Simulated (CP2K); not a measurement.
HfS2:

```xyz
3
Lattice="3.6397 0.0000 0.0000 -1.8198 3.1520 0.0000 0.0000 0.0000 6.0556" Properties=species:S:1:pos:R:3 pbc="T T T"
Hf    0.0000    0.0000    0.0000
S     0.0000    2.1014    1.4294
S     1.8198    1.0507    4.6262
```

The cell is a database's computed one.

Program: CP2K 2026.2. Alike in all runs: no spin polarisation; cell as given.

Task: Order these runs on this cell by their band gap on the k mesh, lowest first.
A. level PBE+U; potentials or basis GTH_POTENTIALS Hf GTH-PBE-q12, S GTH-PBE-q6; DZVP-MOLOPT-SR-GTH basis; U Hf d U = 6.0 eV; k mesh 7 × 7 × 4; smearing fermi-dirac 0.05 eV; EPS_DEFAULT 1.0E-9; NGRIDS 5; PLUS_U_METHOD MULLIKEN; shape of the broadening GAUSSIAN; broadening of the DOS (eV) 0.1 eV
B. level PBE+U; potentials or basis GTH_POTENTIALS Hf GTH-PBE-q12, S GTH-PBE-q6; DZVP-MOLOPT-SR-GTH basis; U Hf d U = 2.0 eV; k mesh 7 × 7 × 4; smearing fermi-dirac 0.05 eV; EPS_DEFAULT 1.0E-9; NGRIDS 5; PLUS_U_METHOD MULLIKEN; shape of the broadening GAUSSIAN; broadening of the DOS (eV) 0.1 eV
C. level PBE+U; potentials or basis GTH_POTENTIALS Hf GTH-PBE-q12, S GTH-PBE-q6; DZVP-MOLOPT-SR-GTH basis; U Hf d U = 4.0 eV; k mesh 7 × 7 × 4; smearing fermi-dirac 0.05 eV; EPS_DEFAULT 1.0E-9; NGRIDS 5; PLUS_U_METHOD MULLIKEN; shape of the broadening GAUSSIAN; broadening of the DOS (eV) 0.1 eV
D. level PBE+U; potentials or basis GTH_POTENTIALS Hf GTH-PBE-q12, S GTH-PBE-q6; DZVP-MOLOPT-SR-GTH basis; U Hf d U = 8.0 eV; k mesh 7 × 7 × 4; smearing fermi-dirac 0.05 eV; EPS_DEFAULT 1.0E-9; NGRIDS 5; PLUS_U_METHOD MULLIKEN; shape of the broadening GAUSSIAN; broadening of the DOS (eV) 0.1 eV
E. level PBE; potentials or basis POTENTIAL_UZH Hf GTH-PBE-q12, S GTH-PBE-q6; TZVP-MOLOPT-PBE-GTH basis; k mesh 8 × 8 × 5; smearing gaussian 0.017 eV; EPS_DEFAULT 1.0E-10; NGRIDS 4

Result: E (1.27 eV), B (1.64 eV), C (1.97 eV), A (2.31 eV), D (2.63 eV).

Caveats: spin-orbit coupling is left out, which moves the levels of the heavy elements; an odd mesh through Γ misses points on the zone boundary, where band edges often lie; the basis of atomic orbitals isn't converged, which shifts pressures, moduli and gaps; this program's U acts on Mulliken populations of all basis functions of the shell, so it isn't the U of plane-wave codes (some runs); energies scatter by some meV and the pressure isn't listed (some runs).

A k mesh can miss the band edges, odd and even meshes differently.

Time and hardware: 5 timed runs behind this (inputs of 3 atoms) took 20 to 24 s of wall time each (median 22 s), on one thread of Arm Neoverse V2. Of these: PBE single point, 24 s. Launch command of the longest: `OMP_NUM_THREADS=1 cp2k.psmp -i hfs2_scf.inp -o hfs2_scf.out`. The hosts were shared with other jobs, which can slow a run.
